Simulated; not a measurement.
**Zn2Te3O8: a single-point run**

The task is a single point on Zn2Te3O8 that gives the gradients at the nuclei.

Computed with an electronic-structure code (DFT, PBE, plane-wave PAW, default files, scalar-relativistic, unless a step's input says otherwise).

### 1 The structure to begin with

It takes space group C2/c (No. 15, monoclinic). The conventional cell has a = 12.635 Å, b = 5.192 Å, c = 11.797 Å, α = 90.00°, β = 99.59°, γ = 90.00°. Zn (site symmetry 1) is surrounded by 5 O at 2.00 to 2.18 Å. Around Te (site symmetry 2) lie 4 O at 1.88 to 2.09 Å. Te (site symmetry 1) has 3 O at 1.89 to 1.95 Å as nearest neighbours. O (site symmetry 1) is surrounded by 1 Te at 1.92 Å and 1 Zn at 2.09 Å. O (site symmetry 1) has 1 Te at 1.89 Å and 2 Zn at 2.02 to 2.03 Å as nearest neighbours. O (site symmetry 1) is surrounded by 2 Te at 1.95 to 2.09 Å and 1 Zn at 2.18 Å. O (site symmetry 1) has 1 Te at 1.88 Å and 1 Zn at 2.00 Å as nearest neighbours.

As a file:

```cif
data_structure
_symmetry_space_group_name_H-M 'C2/c'
_symmetry_Int_Tables_number 15
_cell_length_a 12.6351
_cell_length_b 5.1918
_cell_length_c 11.7974
_cell_angle_alpha 90.000
_cell_angle_beta 99.595
_cell_angle_gamma 90.000
_cell_volume 763.07
loop_
_atom_site_label
_atom_site_type_symbol
_atom_site_symmetry_multiplicity
_atom_site_Wyckoff_symbol
_atom_site_fract_x
_atom_site_fract_y
_atom_site_fract_z
_atom_site_occupancy
Zn1 Zn 8 f 0.77202 0.21982 0.15738 1
Te1 Te 4 e 0.00000 0.13731 0.75000 1
Te2 Te 8 f 0.86405 0.20394 0.44739 1
O1 O 8 f 0.73505 0.98042 0.96232 1
O2 O 8 f 0.80417 0.61244 0.81401 1
O3 O 8 f 0.88675 0.10425 0.85933 1
O4 O 8 f 0.91831 0.08719 0.14516 1
```

### 2 The calculation

File input.yaml:

```yaml
crystal:
  lattice:
    - [6.3175666838, -2.59590498, 0.0]
    - [6.3175666838, 2.59590498, 0.0]
    - [-1.9663789578, 0.0, 11.6323224977]
  atoms:
    - { symbol: Zn, position: [0.55220805, 0.99183862, 0.65738429] }
    - { symbol: Zn, position: [0.00816138, 0.44779195, 0.84261571] }
    - { symbol: Zn, position: [0.44779195, 0.00816138, 0.34261571] }
    - { symbol: Zn, position: [0.99183862, 0.55220805, 0.15738429] }
    - { symbol: Te, position: [0.86268844, 0.13731156, 0.25] }
    - { symbol: Te, position: [0.13731156, 0.86268844, 0.75] }
    - { symbol: Te, position: [0.66010874, 0.06799578, 0.94738835] }
    - { symbol: Te, position: [0.93200422, 0.33989126, 0.55261165] }
    - { symbol: Te, position: [0.33989126, 0.93200422, 0.05261165] }
    - { symbol: Te, position: [0.06799578, 0.66010874, 0.44738835] }
    - { symbol: O, position: [0.75463204, 0.71547132, 0.46231543] }
    - { symbol: O, position: [0.28452868, 0.24536796, 0.03768457] }
    - { symbol: O, position: [0.24536796, 0.28452868, 0.53768457] }
    - { symbol: O, position: [0.71547132, 0.75463204, 0.96231543] }
    - { symbol: O, position: [0.19172809, 0.41661475, 0.31401326] }
    - { symbol: O, position: [0.58338525, 0.80827191, 0.18598674] }
    - { symbol: O, position: [0.80827191, 0.58338525, 0.68598674] }
    - { symbol: O, position: [0.41661475, 0.19172809, 0.81401326] }
    - { symbol: O, position: [0.78249868, 0.9910007, 0.3593268] }
    - { symbol: O, position: [0.0089993, 0.21750132, 0.1406732] }
    - { symbol: O, position: [0.83112023, 0.00550916, 0.64515543] }
    - { symbol: O, position: [0.99449084, 0.16887977, 0.85484457] }
    - { symbol: O, position: [0.16887977, 0.99449084, 0.35484457] }
    - { symbol: O, position: [0.00550916, 0.83112023, 0.14515543] }
    - { symbol: O, position: [0.9910007, 0.78249868, 0.8593268] }
    - { symbol: O, position: [0.21750132, 0.0089993, 0.6406732] }
kpoints:
  mp_grid: { grid: [4, 4, 2] }
scf:
  occupations: { method: fixed }
  max_iter: 75
hamiltonian:
  xc: pbe
  pseudopotentials: { kind: paw }
output:
  forces: true
  stress: true
  populations: true
  efg:
    quadrupole_moments_barn: { Zn: 0.122, O: -0.02558 }
    contact_densities: true
```

The run is started by

```
dft run input.yaml --threads 1 --pin off --max-ram 3072MiB --backend cpu --events-out ev --progress --plain --runs-dir out
```

Log, shortened:

```text
Warning: RAYON_NUM_THREADS=1 ignored (pool sized by the plan → 1); use --threads N
Te: output.efg is read without spin–orbit coupling, which moves field gradients at and beside such atoms by some per cent and up to a factor of two; PAW files take it under magnetization.noncollinear and magnetization.spin_orbit
[...]
Pseudopotentials: kind: paw
Pseudopotential: Zn, paw, valence charge 12, recommended cutoff 420 eV (normal), Zn.paw
Pseudopotential: Te, paw, valence charge 16, recommended cutoff 420 eV (normal), Te.paw
Pseudopotential: O, paw, valence charge 6, recommended cutoff 420 eV (normal), O.paw
Functional definition: PBE
[...]
Crystal: 26 atoms, lattice volume = 381.536 Å³
Basis set: ecut = 420 eV, 7495 PW (Γ), exchange–correlation on 96×96×160 points (8 copies of the dense FFT grid, shifted against one another)
Bands: 146, of which v1, the nominal top of the filled ones, is band 120 counted from 1 (119 counted from 0)
Symmetry: 4 space group operations
Space group: C2/c (ITA 15), of the structure as read, at distance tolerance 7.3e-5 Å
k-points: 14 of 32
[...]
SCF iter   1: F=—  HF=-64224.722779 eV  |F-HF|=—  |Δ(HF+E_count)|=         —  Δρ=3.44e-3  dr2=4.14e-2  ethr=1.77e-3  ⟨swp⟩=5.0  Hψ=7258  notcnv=0  defer=332
[...]
SCF iter   9: F=-64224.720006 eV  HF=-64224.720006 eV  |F-HF|=2.59e-8  |Δ(HF+E_count)|=   8.58e-8  Δρ=4.92e-6  dr2=7.82e-8  ethr=4.17e-11  ⟨swp⟩=14.0  Hψ=11024  notcnv=0
[...]
SCF converged after 9 iterations
[...]
            electrostatic potential = -623.825296 V   contact ρ = 2158.076063 e/Å³
[...]
            electrostatic potential = -623.825296 V   contact ρ = 2158.076063 e/Å³
[...]
            electrostatic potential = -623.773113 V   contact ρ = 2159.058511 e/Å³
[...]
            electrostatic potential = -623.773113 V   contact ρ = 2159.058511 e/Å³
[...]
            electrostatic potential = -624.017705 V   contact ρ = 2158.928977 e/Å³
[...]
            electrostatic potential = -624.017705 V   contact ρ = 2158.928977 e/Å³
[...]
            electrostatic potential = -624.017705 V   contact ρ = 2158.928977 e/Å³
[...]
            electrostatic potential = -624.017705 V   contact ρ = 2158.928977 e/Å³
[...]
            electrostatic potential = -623.773113 V   contact ρ = 2159.058511 e/Å³
[...]
            electrostatic potential = -623.773113 V   contact ρ = 2159.058511 e/Å³
--- Band table (eV; the first three rows and the last of 14) ---
[...]
--- Löwdin populations: 26 sites ---
  site symbol       q [e]
     0     Zn     10.5325
     1     Zn     10.5325
     2     Zn     10.5325
     3     Zn     10.5325
     4     Te     14.1187
     5     Te     14.1187
     6     Te     14.1267
     7     Te     14.1267
     8     Te     14.1267
     9     Te     14.1267
    10      O      6.9266
    11      O      6.9266
    12      O      6.9266
    13      O      6.9266
    14      O      7.0146
    15      O      7.0146
    16      O      7.0146
    17      O      7.0146
    18      O      6.9118
    19      O      6.9118
    20      O      6.9581
    21      O      6.9581
    22      O      6.9581
    23      O      6.9581
    24      O      6.9118
    25      O      6.9118
  spilling = 0.007837 (of n_electrons = 240.000000)
```

Wall time 78 s (1 thread of Arm Neoverse V2, shared host); peak memory 1 GiB.

### 3 Can this be trusted?

The run converged and reported no error, with warnings (gradients without spin orbit). That alone doesn't make the input a sound one.

Fixed occupations are right only where a gap separates filled from empty bands at every k-point. This system has one (3.45 eV on the mesh), so they are sound here.

The occupations need no remedy; a run with other occupations serves as a check.

### 4 Second run, to compare

Besides the cure, the input differs in scf.max_iter.

Edit input.yaml of step 2 so:

```diff
@@ -35,4 +35,3 @@
 scf:
-  occupations: { method: fixed }
-  max_iter: 75
+  occupations: { method: fermi_dirac, width: 0.02 }
 hamiltonian:
```

The run is started by

```
dft run input.yaml --threads 1 --pin off --max-ram 3072MiB --backend cpu --events-out ev --progress --plain --runs-dir out
```

The main lines of its log:

```text
[...]
Basis set: ecut = 420 eV, 7495 PW (Γ), exchange–correlation on 96×96×160 points (8 copies of the dense FFT grid, shifted against one another)
[...]
k-points: 14 of 32
[...]
SCF iter   1: F=—  HF=-64224.722224 eV  |F-HF|=—  |Δ(HF+E_count)|=         —  Δρ=3.44e-3  dr2=4.12e-2  ethr=1.77e-3  ⟨swp⟩=6.0  Hψ=8360  notcnv=0  defer=57
preconditioner: auto → Resta (q_TF=auto, 2.525 Å⁻¹)  ε∞=5.2  [insulator: Δε(μ)=3.430 eV  Ē_g=12.476 eV  σ=0.020 eV  W_gap=1.00  n_scr=98 (ndim 8)  ℏωp=25.5 eV  f_vac=0.128  D(μ)=0.00/eV (n_scr^D=0)  ε∞_Penn≈5.2]
SCF iter   2: F=—  HF=-64224.719428 eV  |F-HF|=—  |Δ(HF+E_count)|=   2.80e-3  Δρ=1.77e-3  dr2=8.71e-3  ethr=1.72e-5  ⟨swp⟩=2.1  Hψ=4122  notcnv=0  defer=275
[...]
SCF iter   9: F=—  HF=-64224.720006 eV  |F-HF|=—  |Δ(HF+E_count)|=   1.20e-7  Δρ=5.92e-6  dr2=1.10e-7  ethr=4.17e-11  ⟨swp⟩=11.7  Hψ=9829  notcnv=0
SCF iter  10: F=-64224.720006 eV  HF=-64224.720006 eV  |F-HF|=2.87e-9  |Δ(HF+E_count)|=   2.48e-9  Δρ=1.16e-6  dr2=5.45e-9  ethr=4.17e-11  ⟨swp⟩=4.4  Hψ=6451  notcnv=0
[...]
SCF converged after 10 iterations
Free energy (F): -64224.720006 eV
[...]
E sigma→0 (E₀):  -64224.720006 eV
Fermi energy:    8.725924 eV
[...]
  P = ⅓ Tr σ = 5.7764 GPa (57.764 kbar)
[...]
```

Wall time 84 s (1 thread of Arm Neoverse V2, shared host); peak memory 1 GiB.

The printed gradients, by site:

| site | atoms | first shell | V_zz (10²¹ V/m²) | η | C_Q (MHz) |
| --- | --- | --- | --- | --- | --- |
| Zn | 1, 2, 3, 4 | 5 O at 2.00–2.18 Å | 2.72 | 0.66 | 8.03 (⁶⁷Zn) |
| Te5 | 5, 6 | 4 O at 1.88–2.09 Å | -50.6 | 0.66 | – |
| Te7 | 7, 8, 9, 10 | 4 O at 1.89–2.28 Å; also 1 O at 2.77 Å | -47.9 | 0.23 | – |
| O11 | 11, 12, 13, 14 | 2 Te at 1.92–2.28 Å, 1 Zn at 2.09 Å; also 1 Zn at 2.59 Å | 9.29 | 0.78 | -5.74 (¹⁷O) |
| O15 | 15, 16, 17, 18 | 1 Te at 1.89 Å, 2 Zn at 2.02–2.03 Å | 9.90 | 0.75 | -6.12 (¹⁷O) |
| O19 | 19, 20, 25, 26 | 2 Te at 1.95–2.09 Å, 1 Zn at 2.18 Å; also 1 Zn at 3.08 Å | 8.90 | 0.84 | -5.50 (¹⁷O) |
| O21 | 21, 22, 23, 24 | 1 Te at 1.88 Å, 1 Zn at 2.00 Å, angle 125° | 11.23 | 0.08 | -6.95 (¹⁷O) |

V_zz is the principal component of the electric field gradient with the largest magnitude, η = (V_xx − V_yy)/V_zz and C_Q = eQV_zz/h. Quadrupole moments are those of Pyykkö's year-2017 table. A dash under C_Q marks elements without a common quadrupolar isotope.

```csv
run,ending,energy change,pressure (GPa),gap (eV),force (eV/Å),cycles,time
first try,converged,0.0 meV/atom (σ→0),5.8,3.45,0.81,9,78 s
second try,converged,0,5.8,3.45,0.81,10,84 s
```

### 5 Results

| quantity | value |
| --- | --- |
| first try | converged, 9 SCF cycles |
| setting under test | occupations.method fixed, width left out |
| second try | converged, 10 SCF cycles |
| energy (zero set by the potentials) | -64224.7200 eV |
| pressure | 5.78 GPa |
| gap on the mesh | 3.45 eV |
| largest force | 0.815 eV/Å |
| largest V_zz in size | 50.6 × 10²¹ V/m² at Te5 |

What this shows: Both runs end at the same energy: the doubtful setting did not spoil the result here. The largest force in the second run is 0.815 eV/Å, so the atoms are not at their relaxed places.

These are semilocal Kohn-Sham gaps, which aren't the measured quantity. Such gaps usually fall short of the measured ones; spin-orbit coupling, left out here, narrows gaps with Te, so the two errors partly cancel.
